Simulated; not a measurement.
Input file:

```yaml
crystal:
  lattice:
    - [3.0109378403, -0.007313922, 0.0021282314]
    - [-0.007313922, 3.0124665699, -0.0095021035]
    - [0.0021282314, -0.0095021035, 3.0341685351]
  atoms:
    - { symbol: Al, position: [0.0093444257, -0.0020950729, 0.0029057461] }
    - { symbol: Cu, position: [0.4906555743, 0.5020950729, 0.4970942539] }
basis:
  ecutwfc: 420
kpoints:
  mp_grid: { grid: [12, 12, 12] }
hamiltonian:
  xc: pbesol
scf:
  occupations: { method: gaussian, width: 0.1 }
output:
  forces: true
  stress: true
  eigenvalues: true
```

Launched with
```bash
dft run input.yaml --threads 1 --pin off --max-ram 1331MiB --backend cpu --events-out ev --progress --plain --runs-dir out
```

All numbers below come from DFT PBEsol, scalar-relativistic, plane waves, PAW.

From the run's log, abridged:

```
Pseudopotentials: kind: paw
Pseudopotential: Al, paw, valence charge 3, recommended cutoff 420 eV (normal)
Pseudopotential: Cu, paw, valence charge 19, recommended cutoff 420 eV (normal)
Functional definition: PBEsol
Crystal: 2 atoms, lattice volume = 27.521 Å³
Basis set: ecut = 420 eV, 515 PW (Γ), exchange–correlation on 48×48×48 points (8 copies of the dense FFT grid, shifted against one another)
Bands: 15, of which v1, the nominal top of the filled ones, is band 11 counted from 1 (10 counted from 0)
Symmetry: 1 space group operations
Space group: P1 (ITA 1), of the structure as read, at distance tolerance 3.0e-5 Å
k-points: 868 of 1728 (time reversal used)
Initial density: superposition of atomic densities (neutral atoms: chi_scale 0, normalization atom), corrected by the library's trained network
Initial wavefunctions: pseudopotential atomic-orbital guess
Functional: x = pbesol(κ = 0.804, μ = 0.12345679), c = pbesol(β = 0.046)
SCF iter   1: F=—  HF=-7113.605132 eV  |F-HF|=—  |Δ(HF+E_count)|=         —  Δρ=1.55e-2  dr2=3.34e-2  ethr=1.77e-3  ⟨swp⟩=4.1  Hψ=58075  notcnv=0
SCF iter   2: F=—  HF=-7113.598699 eV  |F-HF|=—  |Δ(HF+E_count)|=   6.43e-3  Δρ=2.69e-3  dr2=1.07e-3  ethr=1.52e-4  ⟨swp⟩=2.6  Hψ=27367  notcnv=0  defer=28
SCF iter   3: F=—  HF=-7113.598326 eV  |F-HF|=—  |Δ(HF+E_count)|=   3.73e-4  Δρ=1.23e-3  dr2=2.14e-4  ethr=4.86e-6  ⟨swp⟩=1.1  Hψ=13003  notcnv=0  defer=28
SCF iter   4: F=—  HF=-7113.598247 eV  |F-HF|=—  |Δ(HF+E_count)|=   7.93e-5  Δρ=3.75e-5  dr2=1.66e-7  ethr=9.74e-7  ⟨swp⟩=2.0  Hψ=18645  notcnv=0  defer=28
SCF iter   5: F=—  HF=-7113.598230 eV  |F-HF|=—  |Δ(HF+E_count)|=   1.63e-5  Δρ=9.13e-6  dr2=1.79e-8  ethr=7.53e-10  ⟨swp⟩=2.0  Hψ=19109  notcnv=0  defer=28
SCF iter   6: F=-7113.598230 eV  HF=-7113.598230 eV  |F-HF|=1.73e-9  |Δ(HF+E_count)|=   1.33e-9  Δρ=2.18e-6  dr2=2.38e-9  ethr=8.12e-11  ⟨swp⟩=2.3  Hψ=45566  notcnv=0
SCF 1 converged in 6 iterations: F = -7113.598230 eV  dr2 = 2.38e-9
SCF converged after 6 iterations
Free energy (F): -7113.598230 eV
Harris-Foulkes:  -7113.598230 eV  (|F-HF|=1.73e-9)
Internal energy: -7113.595416 eV  (E = F + TS)
E sigma→0 (E₀):  -7113.596823 eV
Entropy (-TS):   -0.002814 eV (-1.407 meV/atom)
Fermi energy:    12.548951 eV
--- Per-component energies (eV) ---
  E_band       = -438.860390
  E_kinetic    = 323.335142
  E_local      = -5247.781377  (includes V_loc(G=0)·N_el)
  E_nonlocal   = 399.306054
  E_hartree    = 2340.894120
  E_xc         = -128.865857
  E_vxc        = -145.164074  (∫ρ·V_xc dr)
  E_paw        = -2079.481741  (= ΣΔE_a)
  E_vpaw       = -450.344447  (= ΣTr[D̂ρ^β])
  E_aug_tail   = 0.000244  (compensation charges beyond the density's cutoff)
  E_ewald      = -2721.227343
  E_core_change = 0.225341  (= ΣΔE_core)
  E_smearing   = -0.002814  (= −TS)
--- Forces (eV/Å), atoms counted from 1 ---
  atom   1  Al    -0.18712144     0.03544632    -0.05716513
  atom   2  Cu     0.18719203    -0.03545472     0.05719395
--- Stress (GPa, compression-positive) ---
       -6.854188       0.092351       0.068396
        0.092351      -6.776844       0.163021
        0.068396       0.163021      -6.956059
  P = ⅓ Tr σ = -6.8624 GPa (-68.624 kbar)
--- Band table (eV; the first three rows and the last of 868) ---
  k-point 0: bands = ["-100.9787", "-58.4966", "-58.4910", "-58.4868", "1.2776", "7.8476", "7.8523", "8.8273", "8.8347", "8.8498", "16.1982", "16.4209", "16.4651", "18.8448", "18.9205"]
  k-point 1: bands = ["-100.9787", "-58.4969", "-58.4911", "-58.4868", "1.3922", "7.8506", "7.8687", "8.7967", "8.8054", "8.8514", "14.9865", "16.5580", "16.6035", "18.9605", "19.8539"]
  k-point 2: bands = ["-100.9786", "-58.4979", "-58.4912", "-58.4868", "1.7342", "7.8354", "7.9139", "8.7148", "8.7250", "8.8599", "13.1172", "16.9624", "17.0062", "19.0783", "20.9148"]
  k-point 867: bands = ["-100.9777", "-58.5023", "-58.4972", "-58.4930", "7.3056", "7.3108", "7.3143", "9.2191", "9.2363", "13.2943", "13.3716", "13.3949", "14.2582", "14.7463", "14.7844"]
```

The calculation finished and met its thresholds.

Cost: the PBEsol single point behind this (2 atoms in its input) took 54 s of wall time on one thread (processor not recorded). The program was a development build.
